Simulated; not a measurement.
# AgI: stiffness from a series of strains

```
CELL_PARAMETERS angstrom
4.58000 0.00000 0.00000
0.00000 4.58000 0.00000
0.00000 0.00000 6.00000
ATOMIC_POSITIONS crystal
Ag 0.00000 0.00000 0.00000
Ag 0.50000 0.50000 0.00000
I 0.50000 0.00000 0.30000
I 0.00000 0.50000 0.70000
```

Atom numbers follow the list: Ag1, Ag2, I3, I4.

The cell is COD entry 1509387, as deposited and not checked against the literature; nothing was relaxed.

Spin–orbit coupling is left out, though it moves levels of the heavy atoms by tenths of an eV or more.

Theory: DFT, PBEsol, all-electron LAPW, scalar-relativistic.

Settings: a Γ-centred 5×5×4 k mesh, Fermi–Dirac smearing of 0.01 eV, basis error target 1 meV/atom, no spin polarisation.

The strain is applied along the Cartesian axes of the cell as listed (γ is the engineering shear, twice εxy = εyz = εzx). Fractional coordinates are held (clamped ions).

σ is the change of stress from the unstrained cell, whose pressure is -2.22 GPa (positive in compression); in σ tension is positive, so slopes are stress–strain coefficients at that pressure.

Only quantities that a quadratic follows smoothly over the whole series are listed; rougher ones are left out.

```
      γ  σxy (GPa)  σyz (GPa)
-0.0300      -0.08      -0.63
-0.0100      -0.02      -0.21
 0.0000       0.00       0.00
 0.0100       0.02       0.21
 0.0200       0.04       0.41
 0.0300       0.07       0.61
```

Fit the series and read off the stiffness at zero strain.

Least-squares fits y = p0 + p1 x + p2 x² to the rows give σxy (GPa): p1 = 2.4, p2 = -6; σyz (GPa): p1 = 20.7, p2 = -12.

One run, at γ = -0.0200, is withheld. Predict its row.

The fits give -0.05, -0.42; the run gave -0.05, -0.42.

Timing: 7 timed runs behind this (inputs of 4 atoms) took 28 to 93 s of wall time each (median 41 s), on one thread of various Arm Neoverse and Intel Xeon processors. Launch command: `dft run input.yaml --threads 1 --pin off --max-ram 6144MiB --backend cpu --events-out ev --progress --plain --runs-dir out`. The hosts were shared, and the program was a development build.
